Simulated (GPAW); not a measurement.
Runs of GPAW 26.7.0 on YSb. It takes space group Fm-3m (No. 225, cubic). Conventional cell: a = 6.190 Å, b = 6.190 Å, c = 6.190 Å, α = 90.00°, β = 90.00°, γ = 90.00°. Sb (site symmetry m-3m) has 6 Y at 3.10 Å as nearest neighbours. Y (site symmetry m-3m) is surrounded by 6 Sb at 3.10 Å. 

```tsv
task	level	potentials or basis	cell	smearing	band path	band points	eigensolver	optimizer	fmax	gap on the mesh (eV)	pressure (GPa)
single point	PBE	GPAW PAW data sets (gpaw-data 1.2.1), pw	as given	gaussian 0.023 eV	-	-	-	-	-	none	0.2
band structure	r2SCAN	GPAW PAW data sets (gpaw-data 1.2.1), pw	as given	fermi-dirac 0.05 eV	GXWKGLUWLK,UX	80	-	-	-	-	0.5
relaxation of cell and atoms	BLYP	PAW data sets generated in the run's folder for this functional, pw	relaxed	fermi-dirac 0.05 eV	-	-	davidson	BFGS	0.05 eV/Å	none	0.1
single point	PBE	GPAW PAW data sets (gpaw-data 1.2.1), pw	as given	gaussian 0.02 eV	-	-	-	-	-	none	0.2
single point	PBE	GPAW PAW data sets (gpaw-data 1.2.1), pw	as given	gaussian 0.019 eV	-	-	-	-	-	none	0.2
band structure	BLYP	PAW data sets generated in the run's folder for this functional, pw	as given	fermi-dirac 0.05 eV	GXWKGLUWLK,UX	100	davidson	-	-	-	3.2
single point	PBE	GPAW PAW data sets (gpaw-data 1.2.1), pw	as given	gaussian 0.015 eV	-	-	-	-	-	none	0.2
band structure	revPBE	the program's PAW data sets (release 1.2.1) made for this functional, pw	as given	fermi-dirac 0.05 eV	GXWKGLUWLK,UX	60	-	-	-	-	(a)
```

Alike in all rows: no spin polarisation; k mesh 8 × 8 × 8; cutoff (eV) 600.

Problem. Estimate the missing entries.

Solution. (a) 1.5.

Caveats: spin-orbit coupling is left out, which moves the levels of the heavy elements (some runs); the PAW data sets were made with another functional, which shifts forces and pressure a little (some runs); the real-space grid changes only in steps as the cell moves (some runs).

A k mesh can miss the band edges, and the runs leave out spin-orbit coupling on Sb, Y.

A gap of «none» marks a metal or a gap under the smearing width.

Wall-clock times with 2 atoms in the input: PBE single point (4 runs), 14 to 15 s each; revPBE band structure, 34 s; BLYP cell relaxation, 52 s; BLYP band structure, 57 s; r2SCAN band structure, 2.3 min. They ran on one thread of Intel Xeon Platinum 8488C (Sapphire Rapids). This isn't a like-for-like benchmark. The hosts were shared with other jobs, which can slow a run.
